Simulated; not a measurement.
Runs of the program on TiB2. It takes space group P6/mmm (No. 191, hexagonal). The conventional cell has a = 3.029 Å, b = 3.029 Å, c = 3.228 Å, α = 90.00°, β = 90.00°, γ = 120.00°. Ti (site symmetry 6/mmm) has 12 B at 2.38 Å as nearest neighbours. B (site symmetry -6m2) has 3 B at 1.75 Å as nearest neighbours.

```csv
level,cutoff (eV),pressure (GPa)
PBEsol,282,-5.1
r2SCAN,281,(a)
LDA,285,-11.2
PBE,281,0.3
```

Alike in all rows: task band structure; potentials or basis all-electron LAPW, scalar-relativistic; no spin polarisation; cell as given; k mesh 10 × 10 × 8; smearing fermi-dirac 0.05 eV; basis error allowed 0.002 eV/atom.

**Question.** Estimate the missing entries.

**Answer.** (a) -1.2.

Timing: 4 timed runs behind this (inputs of 3 atoms) took 4.3 to 5.6 s of wall time each, on 2 threads of Arm Neoverse V1 or Arm Neoverse V2. The hosts were shared with other jobs. The program was a development build.
